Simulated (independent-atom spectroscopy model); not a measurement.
Ba₃P₂O₈: X-ray fluorescence

Material: Ba₃P₂O₈, density 5.258 g/cm³ (from a cell in the Crystallography Open Database). Calculated with the Sherman equation for a thick sample under monochromatic light: primary fluorescence only, ideal detector. Only a fixed set of main lines is modelled (Kα, Kβ; from Sc Lℓ, Lη, Lα, Lβ1-4,6,15, Lγ1-3; from Gd Mα and Mβ, which are rough), and Siegbahn partners within 80 eV are merged at their weighted mean. Lines under 1 keV or 0.3 % are left out.

Conditions: 17.479 keV photons, incidence 45°, take-off 45° from the surface.

| energy (keV) | assignment | relative intensity | depth (μm) |
| --- | --- | --- | --- |
| 2.010 | P Kα1,2 | 0.79 | 0.76 |
| 3.954 | Ba Lℓ | 2.9 | 3.3 |
| 4.331 | Ba Lη | 1.5 | 4.1 |
| 4.465 | Ba Lα1,2 | 100.0 | 4.4 |
| 4.827 | Ba Lβ1 | 70.2 | 5.3 |
| 4.897 | Ba Lβ3,4 | 42.4 | 5.5 |
| 4.994 | Ba Lβ6 | 1.1 | 5.7 |
| 5.157 | Ba Lβ2,15 | 21.9 | 6.1 |
| 5.531 | Ba Lγ1 | 6.7 | 3.1 |
| 5.804 | Ba Lγ2,3 | 4.8 | 2.7 |

The depth is the 1/e sampling depth of each line in this geometry.

Q: How do the shares of the listed intensity compare with the atomic fractions?

A: Ba: 99.7 % of the intensity, 23.1 % of the atoms; P: 0.3 % of the intensity, 15.4 % of the atoms. Excitation, fluorescence yield and absorption in the matrix differ from line to line. No peak is listed for O (not excited, outside the range or under the cut).
